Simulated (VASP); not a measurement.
# TiO (P-62m) in VASP: notebook

Runs on TiO. Level: PBE. Tasks: single point.

Program: VASP 6.6.1. These are calculated values, not measurements. Logs are shortened: lines on timing, memory, paths and dates and some standing lists are left out, and cuts for length are marked.

### 1 The structure

Symmetry: P-62m, No. 189, hexagonal system. The conventional cell has a = 4.989 Å, b = 4.989 Å, c = 2.873 Å, α = 90.00°, β = 90.00°, γ = 120.00°. Ti (site symmetry -62m) is surrounded by 3 O at 1.97 Å. Ti (site symmetry -6) has 6 O at 2.10 Å as nearest neighbours. O (site symmetry m2m) has 5 Ti at 1.97 to 2.10 Å as nearest neighbours.

The cell comes from a database or a generator and needn't be the stable form of this composition.

### 2 Single point, PBE

File INCAR:

```
ADDGRID = F
ALGO = Normal
EDIFF = 1E-6
ENCUT = 450
GGA = PE
ISIF = 2
ISMEAR = 0
LASPH = T
LCHARG = F
LREAL = F
LWAVE = F
NELM = 100
PREC = Accurate
SIGMA = 0.05
```

File KPOINTS:

```
k-points
0
Gamma
  4 4 6
```

File POSCAR:

```
TiO
1.0
    4.9890877720      0.0000000000      0.0000000000
   -2.4945438860      4.3206767523      0.0000000000
    0.0000000000      0.0000000000      2.8733134400
Ti O
3 3
Direct
    0.0000000000      0.0000000000      0.0000000000
    0.3333333333      0.6666666667      0.5000000000
    0.6666666667      0.3333333333      0.5000000000
    0.0000000000      0.3944407600      0.0000000000
    0.3944407600      0.0000000000      0.0000000000
    0.6055592400      0.6055592400      0.0000000000
```

Potentials or basis: VASP PAW PBE potentials, release 64 (Ti_sv, O).

On the command line:

```bash
$ cat potpaw_PBE.64/Ti_sv/POTCAR potpaw_PBE.64/O/POTCAR > POTCAR
$ mpirun -np 1 vasp_std > vasp.out
```

OUTCAR:

```text
EDIFF = 1E-6
   ENCUT = 450
   GGA = PE
   ISIF = 2
   ISMEAR = 0
   LASPH = T
   LREAL = F
   NELM = 100
   PREC = Accurate

 Found     16 irreducible k-points:

 Following reciprocal coordinates:
            Coordinates               Weight
  0.000000  0.000000  0.000000      1.000000
  0.250000  0.000000  0.000000      6.000000
  0.500000  0.000000  0.000000      3.000000
  0.250000  0.250000  0.000000      6.000000
  0.000000  0.000000  0.166667      2.000000
  0.250000  0.000000  0.166667     12.000000
   k-points           NKPTS =     16   k-points in BZ     NKDIM =     16   number of bands    NBANDS=     32
   number of dos      NEDOS =    301   number of ions     NIONS =      6
   total plane-waves  NPLWV =  25920
   dimension x,y,z NGX =    36 NGY =   36 NGZ =   20
   dimension x,y,z NGXF=    72 NGYF=   72 NGZF=   40
   ions per type =               3   3
   NGX,Y,Z   is equivalent  to a cutoff of  12.00, 12.00, 11.57 a.u.
   NGXF,Y,Z  is equivalent  to a cutoff of  23.99, 23.99, 23.14 a.u.
 SYSTEM =  unknown system
   PREC   = accura    normal or accurate (medium, high low for compatibility)
   ISTART =      0    job   : 0-new  1-cont  2-samecut
   ICHARG =      2    charge: 1-file 2-atom 10-const
   ISPIN  =      1    spin polarized calculation?
   LNONCOLLINEAR =      F non collinear calculations
   LSORBIT =      F    spin-orbit coupling
   LASPH  =      T    aspherical Exc in radial PAW
   ENCUT  =  450.0 eV  33.07 Ry    5.75 a.u.   8.63  8.63  4.97*2*pi/ulx,y,z
   NELM   =    100;   NELMIN=  2; NELMDL= -5     # of ELM steps
   EDIFF  = 0.1E-05   stopping-criterion for ELM
   LREAL  =      F    real-space projection
   EDIFFG = 0.1E-04   stopping-criterion for IOM
   NSW    =      0    number of steps for IOM
   IBRION =     -1    ionic relax: 0-MD 1-quasi-New 2-CG
   NFREE  =      0    steps in history (QN), initial steepest desc. (CG)
   ISIF   =      2    stress and relaxation
   ISYM   =      2    0-nonsym 1-usesym 2-fastsym
   POTIM  = 0.5000    time-step for ionic-motion
   TEBEG  =    0.0;   TEEND  =   0.0 temperature during run
   PSTRESS=    0.0 pullay stress
   NELECT =      54.0000    total number of electrons
   NUPDOWN=      -1.0000    fix difference up-down
   EMIN   =  10.00;   EMAX   =-10.00  energy-range for DOS
   EFERMI =   0.00;   METHOD = LEGACY
   ISMEAR =     0;   SIGMA  =   0.05  broadening in eV -4-tet -1-fermi 0-gaus
   EFERMI_NEDOS =   21; number of points for ismear=-14 and -15
   IALGO  =     38    algorithm
   IMIX   =      4    mixing-type and parameters
     AMIX     =   0.40;   BMIX     =  1.00
     AMIX_MAG =   1.60;   BMIX_MAG =  1.00
  volume/ion in A,a.u.               =      10.32        69.66
  Fermi-wavevector in a.u.,A,eV,Ry     =   1.563942  2.955423 33.278709  2.445916
  Thomas-Fermi vector in A             =   2.666639
   LORBIT       =      0    0 simple, 1 ext, 2 COOP (PROOUT), +10 PAW based schemes
   GGA     = PE    functional components
   LHFCALC =     F    Hartree Fock is set to
   AEXX    =    0.0000 exact exchange contribution
   IVDW    =     0    specifies the selected vdW correction
   LEPSILON=     F    determine dielectric tensor
   LRPA    =     F    only Hartree local field effects (RPA)
 non-spin polarized calculation
 Gauss-broadening in eV      SIGMA  =   0.05
  energy-cutoff  :      450.00
  volume of cell :       61.94
 maximum number of plane-waves:      1366
 NGX is ok and might be reduce to    36
   NGX = 17   NGY = 17   NGZ =  9

 number of electron      54.0000021 magnetization

 Free energy of the ion-electron system (eV)
  ---------------------------------------------------
  ext. energy  EPLUGINS =         0.00000000
  ---------------------------------------------------
  free energy    TOTEN  =       -53.79733659 eV

  energy without entropy =      -53.79563594  energy(sigma->0) =      -53.79648627

 E-fermi :  10.7436     XC(G=0): -12.4673

 val. band max:       10.7289510096   @ k =   0.2500   0.0000   0.5000
 cond. band min:      10.8405466387   @ k =   0.2500   0.0000   0.1667
 fundamental gap:      0.1115956290
 Fermi energy:        10.7435872159

 k-point     1 :       0.0000    0.0000    0.0000
  band No.  band energies     occupation
      1     -47.6177      2.00000
      2     -47.5388      2.00000
      3     -47.0779      2.00000
      4     -24.0800      2.00000
      5     -24.0800      2.00000
      6     -23.7891      2.00000
[... 24 lines left out ...]
     31      11.4642      0.00000
     32      11.4642      0.00000

 k-point     2 :       0.2500    0.0000    0.0000
  band No.  band energies     occupation
      1     -47.6074      2.00000
      2     -47.5487      2.00000
      3     -47.0787      2.00000
      4     -24.1178      2.00000
      5     -24.0623      2.00000
      6     -23.7633      2.00000
[... 24 lines left out ...]
     31      11.4823      0.00000
     32      11.6298      0.00000

 k-point     3 :       0.5000    0.0000    0.0000
  band No.  band energies     occupation
      1     -47.5905      2.00000
      2     -47.5648      2.00000
      3     -47.0794      2.00000
      4     -24.1487      2.00000
      5     -23.9854      2.00000
      6     -23.8442      2.00000
[... 24 lines left out ...]
     31      12.0546      0.00000
     32      12.0960      0.00000

 k-point     4 :       0.2500    0.2500    0.0000
  band No.  band energies     occupation
      1     -47.5907      2.00000
      2     -47.5647      2.00000
      3     -47.0795      2.00000
      4     -24.1178      2.00000
      5     -24.0202      2.00000
      6     -23.8548      2.00000
[... 24 lines left out ...]
     31      11.9983      0.00000
     32      12.0064      0.00000

 k-point     5 :       0.0000    0.0000    0.1667
  band No.  band energies     occupation
      1     -47.6033      2.00000
      2     -47.5259      2.00000
      3     -47.0672      2.00000
      4     -24.0450      2.00000
      5     -24.0450      2.00000
      6     -23.9203      2.00000
[... 24 lines left out ...]
     31      11.6337      0.00000
     32      11.6337      0.00000

 k-point     6 :       0.2500    0.0000    0.1667
  band No.  band energies     occupation
      1     -47.5931      2.00000
      2     -47.5355      2.00000
      3     -47.0678      2.00000
      4     -24.0781      2.00000
      5     -24.0284      2.00000
      6     -23.9126      2.00000
[... 24 lines left out ...]
     31      11.8238      0.00000
     32      12.0185      0.00000

 [... further k-points ...]

------------------------ aborting loop because EDIFF is reached ----------------------------------------

  FORCE on cell =-STRESS in cart. coord.  units (eV):
  Direction    XX          YY          ZZ          XY          YZ          ZX
  --------------------------------------------------------------------------------------
  -------------------------------------------------------------------------------------
  Total        0.8658718      0.8658718      0.6664009      0.0000000     -0.0000000      0.0000000
  in kB       22.3979484     22.3979484     17.2381332      0.0000000     -0.0000000      0.0000000
  external PRESSURE =      20.6780100 kB  Pullay stress =       0.0000000 kB

 VOLUME and BASIS-vectors are now :
 -----------------------------------------------------------------------------
  energy-cutoff  :      450.00
  volume of cell :       61.94
      direct lattice vectors                 reciprocal lattice vectors
     4.989087772  0.000000000  0.000000000     0.200437444  0.115722612  0.000000000
    -2.494543886  4.320676752  0.000000000     0.000000000  0.231445224  0.000000000
     0.000000000  0.000000000  2.873313440     0.000000000  0.000000000  0.348030252

 POSITION                                       TOTAL-FORCE (eV/Angst)
 -----------------------------------------------------------------------------------
      0.00000      0.00000      0.00000        -0.000000     -0.000000      0.000000
     -0.00000      2.88045      1.43666        -0.000000      0.000000      0.000000
      2.49454      1.44023      1.43666        -0.000000      0.000000      0.000000
     -0.98395      1.70425      0.00000        -0.009293      0.016096      0.000000
      1.96790      0.00000      0.00000         0.018586     -0.000000     -0.000000
      1.51059      2.61643      0.00000        -0.009293     -0.016096     -0.000000
 -----------------------------------------------------------------------------------
    total drift:                                0.000003      0.000006     -0.000002

  FREE ENERGIE OF THE ION-ELECTRON SYSTEM (eV)
  ---------------------------------------------------
  free  energy   TOTEN  =       -53.7973365942 eV

  energy  without entropy=      -53.7956359397  energy(sigma->0) =      -53.79648627
```

stdout:

```text
POSCAR found type information on POSCAR TiO
 POSCAR found :  2 types and       6 ions
 scaLAPACK will be used
 LDA part: xc-table for (Slater+PW92), standard interpolation
 POSCAR, INCAR and KPOINTS ok, starting setup
 FFT: planning ... GRIDC
 FFT: planning ... GRID_SOFT
 FFT: planning ... GRID
 WAVECAR not read
 entering main loop
```

Run time: 16 s. Hardware: 1 thread of Intel Xeon Platinum 8488C (Sapphire Rapids), shared host; peak memory 0.17 GiB.

These settings aren't checked as converged: the numbers below hold their error.

Results:

```yaml
Free_energy: -53.7973 eV
Largest_force: 0.019 eV/Å
Band_gap_on_the_k_mesh: none (metal or under the smearing width)
```

Caveat: the k mesh is coarse (spacing up to 0.36 Å⁻¹), so the values aren't converged; the cutoff is under 1.25 times the usual one of these potentials, so pressure, stress and relaxed cells hold a basis-set (Pulay) error; semilocal functionals often make such compounds metallic where correlation or magnetic order opens a gap, which also shifts bond lengths.

### 3 Single point, PBE

INCAR is that of step 2.

KPOINTS is that of step 2.

File POSCAR:

```
TiO
1.0
    4.9890877720      0.0000000000      0.0000000000
   -2.4945438860      4.3206767523      0.0000000000
    0.0000000000      0.0000000000      2.8733134400
Ti O
3 3
Direct
    0.0160160000      0.0072290000     -0.0050380000
    0.3235960000      0.6568090000      0.4991360000
    0.6571210000      0.3260330000      0.4740560000
   -0.0081450000      0.3758410000      0.0271620000
    0.3870990000     -0.0125600000      0.0093680000
    0.6028860000      0.6045570000      0.0196310000
```

Potentials or basis: VASP PAW PBE potentials, release 64 (Ti_sv, O).

On the command line:

```bash
$ cat potpaw_PBE.64/Ti_sv/POTCAR potpaw_PBE.64/O/POTCAR > POTCAR
$ mpirun -np 1 vasp_std > vasp.out
```

Run time: 48 s. Hardware: 1 thread of Intel Xeon Platinum 8488C (Sapphire Rapids), shared host; peak memory 0.2 GiB.

These settings aren't checked as converged: the numbers below hold their error.

Results:

```yaml
Free_energy: -53.4974 eV
Largest_force: 2.129 eV/Å
Band_gap_on_the_k_mesh: none (metal or under the smearing width)
```

Caveat: the k mesh is coarse (spacing up to 0.36 Å⁻¹), so the values aren't converged; the cutoff is under 1.25 times the usual one of these potentials, so pressure, stress and relaxed cells hold a basis-set (Pulay) error; semilocal functionals often make such compounds metallic where correlation or magnetic order opens a gap, which also shifts bond lengths.

### 4 Single point, PBE

Changes to INCAR since step 3:

```diff
@@ -6,3 +6,3 @@
 ISIF = 2
-ISMEAR = 0
+ISMEAR = -5
 LASPH = T
```

KPOINTS is that of step 3.

File POSCAR:

```
TiO
1.0
    4.9890877720      0.0000000000      0.0000000000
   -2.4945438860      4.3206767523      0.0000000000
    0.0000000000      0.0000000000      2.8733134400
Ti O
3 3
Direct
    0.0000000000      0.0000000000      0.0000000000
    0.3333333333      0.6666666667      0.5000000000
    0.6666666667      0.3333333333      0.5000000000
    0.0000000000      0.3944407600      0.0000000000
    0.3944407600      0.0000000000      0.0000000000
    0.6055592400      0.6055592400      0.0000000000
```

Potentials or basis: VASP PAW PBE potentials, release 64 (Ti_sv, O).

On the command line:

```bash
$ cat potpaw_PBE.64/Ti_sv/POTCAR potpaw_PBE.64/O/POTCAR > POTCAR
$ mpirun -np 1 vasp_std > vasp.out
```

OUTCAR:

```text
EDIFF = 1E-6
   ENCUT = 450
   GGA = PE
   ISIF = 2
   ISMEAR = -5
   LASPH = T
   LREAL = F
   NELM = 100
   PREC = Accurate

 Found     16 irreducible k-points:

 Following reciprocal coordinates:
            Coordinates               Weight
  0.000000  0.000000  0.000000      1.000000
  0.250000  0.000000  0.000000      6.000000
  0.500000  0.000000  0.000000      3.000000
  0.250000  0.250000  0.000000      6.000000
  0.000000  0.000000  0.166667      2.000000
  0.250000  0.000000  0.166667     12.000000
   k-points           NKPTS =     16   k-points in BZ     NKDIM =     16   number of bands    NBANDS=     32
   number of dos      NEDOS =    301   number of ions     NIONS =      6
   total plane-waves  NPLWV =  25920
   dimension x,y,z NGX =    36 NGY =   36 NGZ =   20
   dimension x,y,z NGXF=    72 NGYF=   72 NGZF=   40
   ions per type =               3   3
   NGX,Y,Z   is equivalent  to a cutoff of  12.00, 12.00, 11.57 a.u.
   NGXF,Y,Z  is equivalent  to a cutoff of  23.99, 23.99, 23.14 a.u.
 SYSTEM =  unknown system
   PREC   = accura    normal or accurate (medium, high low for compatibility)
   ISTART =      0    job   : 0-new  1-cont  2-samecut
[... 61 lines left out ...]
 fundamental gap:     -0.2465214866
 Fermi energy:        10.6323718983

 k-point     1 :       0.0000    0.0000    0.0000
  band No.  band energies     occupation
      1     -47.6195      2.00000
      2     -47.5406      2.00000
      3     -47.0782      2.00000
      4     -24.0787      2.00000
      5     -24.0787      2.00000
      6     -23.7878      2.00000
[... 199 lines left out ...]
     31      11.8237      0.00000
     32      12.0187      0.00000

 [... further k-points ...]

------------------------ aborting loop because EDIFF is reached ----------------------------------------

  FORCE on cell =-STRESS in cart. coord.  units (eV):
  Direction    XX          YY          ZZ          XY          YZ          ZX
  --------------------------------------------------------------------------------------
  -------------------------------------------------------------------------------------
  Total        0.8016902      0.8016902      0.7378266     -0.0000000      0.0000000      0.0000000
  in kB       20.7377312     20.7377312     19.0857393     -0.0000000      0.0000000      0.0000000
  external PRESSURE =      20.1870673 kB  Pullay stress =       0.0000000 kB

 VOLUME and BASIS-vectors are now :
 -----------------------------------------------------------------------------
  energy-cutoff  :      450.00
  volume of cell :       61.94
      direct lattice vectors                 reciprocal lattice vectors
     4.989087772  0.000000000  0.000000000     0.200437444  0.115722612  0.000000000
    -2.494543886  4.320676752  0.000000000     0.000000000  0.231445224  0.000000000
     0.000000000  0.000000000  2.873313440     0.000000000  0.000000000  0.348030252

 POSITION                                       TOTAL-FORCE (eV/Angst)
 -----------------------------------------------------------------------------------
      0.00000      0.00000      0.00000        -0.000000     -0.000000      0.000000
     -0.00000      2.88045      1.43666        -0.000000      0.000000      0.000000
      2.49454      1.44023      1.43666        -0.000000      0.000000      0.000000
     -0.98395      1.70425      0.00000        -0.008102      0.014033     -0.000000
      1.96790      0.00000      0.00000         0.016203     -0.000000     -0.000000
      1.51059      2.61643      0.00000        -0.008102     -0.014033      0.000000
 -----------------------------------------------------------------------------------
    total drift:                                0.000003      0.000006     -0.000002

  FREE ENERGIE OF THE ION-ELECTRON SYSTEM (eV)
  ---------------------------------------------------
  free  energy   TOTEN  =       -53.8013686579 eV

  energy  without entropy=      -53.8013686579  energy(sigma->0) =      -53.80136866
```

stdout:

```text
POSCAR found type information on POSCAR TiO
 POSCAR found :  2 types and       6 ions
 scaLAPACK will be used
 LDA part: xc-table for (Slater+PW92), standard interpolation
 POSCAR, INCAR and KPOINTS ok, starting setup
 FFT: planning ... GRIDC
 FFT: planning ... GRID_SOFT
 FFT: planning ... GRID
 WAVECAR not read
 entering main loop
 -----------------------------------------------------------------------------
|                                                                             |
|           W    W    AA    RRRRR   N    N  II  N    N   GGGG   !!!           |
|           W    W   A  A   R    R  NN   N  II  NN   N  G    G  !!!           |
|           W    W  A    A  R    R  N N  N  II  N N  N  G       !!!           |
|           W WW W  AAAAAA  RRRRR   N  N N  II  N  N N  G  GGG   !            |
|           WW  WW  A    A  R   R   N   NN  II  N   NN  G    G                |
|           W    W  A    A  R    R  N    N  II  N    N   GGGG   !!!           |
|                                                                             |
|     Tetrahedron method does not include variations of the Fermi             |
|     occupations, so forces and stress will be inaccurate. We suggest        |
|     using a different smearing scheme ISMEAR = 1 or 2 for metals in         |
|     relaxations.                                                            |
|                                                                             |
 -----------------------------------------------------------------------------
```

It took 17 s on 1 thread of Intel Xeon Platinum 8488C (Sapphire Rapids), shared host; peak memory 0.17 GiB.

The run converged, but some of its settings lie outside the range that counts as converged, so its numbers aren't taken as properties of the crystal.

What came out:

```yaml
Free_energy: -53.8014 eV
Largest_force: 0.016 eV/Å
Band_gap_on_the_k_mesh: none (metal or under the smearing width)
```

Caveat: the k mesh is coarse (spacing up to 0.36 Å⁻¹), so the values aren't converged; the cutoff is under 1.25 times the usual one of these potentials, so pressure, stress and relaxed cells hold a basis-set (Pulay) error; semilocal functionals often make such compounds metallic where correlation or magnetic order opens a gap, which also shifts bond lengths; tetrahedron occupations give inexact forces and stress in metals.

### 5 Single point, PBE

INCAR is that of step 4.

KPOINTS is that of step 4.

File POSCAR:

```
TiO
1.0
    4.9890877720      0.0000000000      0.0000000000
   -2.4945438860      4.3206767523      0.0000000000
    0.0000000000      0.0000000000      2.8733134400
Ti O
3 3
Direct
    0.0160160000      0.0072290000     -0.0050380000
    0.3235960000      0.6568090000      0.4991360000
    0.6571210000      0.3260330000      0.4740560000
   -0.0081450000      0.3758410000      0.0271620000
    0.3870990000     -0.0125600000      0.0093680000
    0.6028860000      0.6045570000      0.0196310000
```

On the command line:

```bash
$ cat potpaw_PBE.64/Ti_sv/POTCAR potpaw_PBE.64/O/POTCAR > POTCAR
$ mpirun -np 1 vasp_std > vasp.out
```

It took 51 s on 1 thread of Intel Xeon Platinum 8488C (Sapphire Rapids), shared host; peak memory 0.21 GiB.

The run converged, but some of its settings lie outside the range that counts as converged, so its numbers aren't taken as properties of the crystal.

Results:

```yaml
Free_energy: -53.5002 eV
Largest_force: 2.129 eV/Å
Band_gap_on_the_k_mesh: none (metal or under the smearing width)
```

Caveat: the k mesh is coarse (spacing up to 0.36 Å⁻¹), so the values aren't converged; the cutoff is under 1.25 times the usual one of these potentials, so pressure, stress and relaxed cells hold a basis-set (Pulay) error; semilocal functionals often make such compounds metallic where correlation or magnetic order opens a gap, which also shifts bond lengths; tetrahedron occupations give inexact forces and stress in metals.

### 6 For comparison

An earlier run on the cell as given: functional PBE; potentials or basis VASP PAW PBE potentials, release 64 (Ti_sv, O); cutoff 520 eV; k mesh 6 × 6 × 9; occupations fermi-dirac, width 0.05 eV; no spin polarisation.

- Pressure: 3.2 GPa
- Band gap on the k mesh: none (metal or under the smearing width)
